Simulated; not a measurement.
ZrS: enthalpy against pressure

ZrS, Fm-3m, a = 5.225 Å. The structure is a COD entry; whether it is the stable form wasn't checked. The program: r2SCAN, PAW, 500 eV, Γ-centred 14×14×14 mesh on 2 atoms, Gaussian smearing 0.10 eV; no spin polarisation. Cell and atoms are relaxed at each pressure, and no other structure is tried, so the rows at high pressure may lie past a change of phase. y is the enthalpy over the state at zero pressure; there V0 = 17.830 Å³/atom. The pressures are the targets, met within 0.04 GPa.

| P (GPa) | y (eV/atom) |
| --- | --- |
| -3.0 | -0.3374 |
| 0.0 | 0.0000 |
| 3.0 | 0.3303 |
| 8.0 | 0.8668 |
| 15.0 | 1.5929 |
| 30.0 | ? |
| 60.0 | 5.7887 |

Fit y = c1 P + c2 P² + c3 P³ to the other rows, say what c1 and c2 mean, and predict the missing value.

Least squares on the rows shown. y = 0.11120 P − 0.00036438 P² + 1.9837×10⁻⁶ P³. Since dH/dP = V, c1 is V0: 0.11120 eV/GPa × 160.2 = 17.814 Å³ against 17.830; c2 = −V0/(2B0) gives B0 = 153 GPa, where a Birch–Murnaghan fit to the volumes of the same runs (not shown) gives 140 GPa: a cubic over this range folds the higher terms into c2. At P = 30.0 the fit asked for gives 3.0616 eV/atom. The run gave 3.0702 eV/atom, so the fit is 0.0086 eV/atom too low, 0.14 % of the span of the series, against an rms of 0.0003 eV/atom on the fitted rows. With a term in P⁴ added, a fit to the same known rows predicts 3.0737 eV/atom, a smaller miss on the other side.

The mesh isn't the same in all rows (14×14×14, 16×16×16).

Cost: 7 of the runs behind this (inputs of 2 atoms) needed 22 to 36 s of wall time each (median 24 s), on one thread of Arm Neoverse V2 (where recorded). Of these: r2SCAN cell relaxation, 30 s. Some hosts were shared, and the program was a development build.
